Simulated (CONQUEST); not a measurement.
Sn2Pt:

```
Pt Sn
1.0
     4.54316    0.00000    0.00000
     0.00000    4.54316    0.00000
     0.00000    0.00000    6.42500
Pt Sn
2 4
Direct
  0.00000 0.00000 0.00000
  0.50000 0.50000 0.50000
  0.00000 0.50000 0.25000
  0.50000 0.00000 0.75000
  0.00000 0.50000 0.75000
  0.50000 0.00000 0.25000
```

```yaml
Program: CONQUEST 1.3
Task: single point
Functional: PBEsol
Potentials_or_basis: PseudoDojo NC PBEsol, DZP, grid cutoff 120 Ha
k_mesh: 6 × 6 × 4
Occupations: fermi-dirac, width 0.05 eV
Spin: no spin polarisation
```

On this cell: pressure 2.9 GPa; largest force zero by symmetry; band gap on the k mesh none (metal or under the smearing width).

The same run follows on a disturbed copy (atoms moved at random, drawn with an rms of 0.05 Å):

```
Pt Sn
1.0
     4.54316    0.00000    0.00000
     0.00000    4.54316    0.00000
     0.00000    0.00000    6.42500
Pt Sn
2 4
Direct
  0.49297 0.50310 0.50089
  0.99297 0.00310 0.00089
  0.00394 0.50135 0.24618
  0.50394 0.00135 0.74618
  0.00498 0.50379 0.74432
  0.50498 0.00379 0.24432
```

Q: What changes?

A: The energy (extrapolated to zero smearing) moves by +6.0 meV/atom; pressure 3.1 GPa; largest force 0.548 eV/Å; band gap on the k mesh none (metal or under the smearing width).

Forces in eV/Å, atoms in the order of the input:
```
Pt   0.455 -0.020 -0.304
Pt   0.455 -0.020 -0.304
Sn  -0.171  0.075  0.074
Sn  -0.171  0.075  0.074
Sn  -0.289 -0.049  0.239
Sn  -0.289 -0.049  0.239
```

Caveats: the box holds several primitive cells, so bands are folded and the points are those of the box's own zone; the basis of atomic orbitals isn't converged, which shifts pressures, moduli and gaps; the run breaks the cell's symmetry a little (some runs).

Cost: of two timed runs behind this (PBEsol single point), the shorter took 2.6 min of wall time and the longer 2.7 min, on one thread of Intel Xeon Platinum 8259CL (Skylake/Cascade Lake). Launch command: `OMP_NUM_THREADS=1 Conquest`. The hosts were shared with other jobs.
